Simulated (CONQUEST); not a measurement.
The system is InP.

```xyz
4
Lattice="4.1444 0.0000 0.0000 0.0000 4.1444 0.0000 0.0000 0.0000 5.8610" Properties=species:S:1:pos:R:3 pbc="T T T"
In    2.0215    2.1052    2.9286
In    4.0936    0.0331    5.8591
P     0.0657    2.0921    1.4692
P     2.1379    0.0199    4.3997
```

The cell isn't the ideal one: atoms moved at random, drawn with an rms of 0.05 Å.

Base run:

| Property | Result |
| --- | --- |
| Program | CONQUEST 1.3 |
| Functional | PBE |
| Potentials or basis | PseudoDojo NC PBE, DZ, grid cutoff 120 Ha |
| k mesh | 7 × 7 × 5 |
| Occupations | fermi-dirac, width 0.05 eV |
| Spin | no spin polarisation |

Its results: band gap on the k mesh 0.53 eV; pressure 5.3 GPa; largest force 1.095 eV/Å.

Q: After a change of settings the same cell gave: band gap on the k mesh 0.86 eV; pressure 6.8 GPa; largest force 1.242 eV/Å. Which change was it?
A. potentials or basis from PseudoDojo NC PBE, DZ, grid cutoff 120 Ha to PseudoDojo NC PBE, DZP, grid cutoff 120 Ha
B. potentials or basis from PseudoDojo NC PBE, DZ, grid cutoff 120 Ha to PseudoDojo NC PBE, SZ, grid cutoff 120 Ha
C. potentials or basis from PseudoDojo NC PBE, DZ, grid cutoff 120 Ha to PseudoDojo NC PBE, SZP, grid cutoff 120 Ha

A: C.

Caveats: the atomic basis is small; spin-orbit coupling is left out, which moves the levels of the heavy elements; an odd mesh through Γ misses points on the zone boundary, where band edges often lie; the basis of atomic orbitals isn't converged, which shifts pressures, moduli and gaps; the box holds several primitive cells, so bands are folded and the points are those of the box's own zone (some runs).

Timing: 7 timed runs behind this (PBE single point) took 11 s to 2.1 min of wall time each (median 63 s), on one thread of AMD EPYC 9R45 (Zen 5) or Intel Xeon Platinum 8259CL (Skylake/Cascade Lake). Launch command: `Conquest`. The hosts were shared with other jobs, which can slow a run.
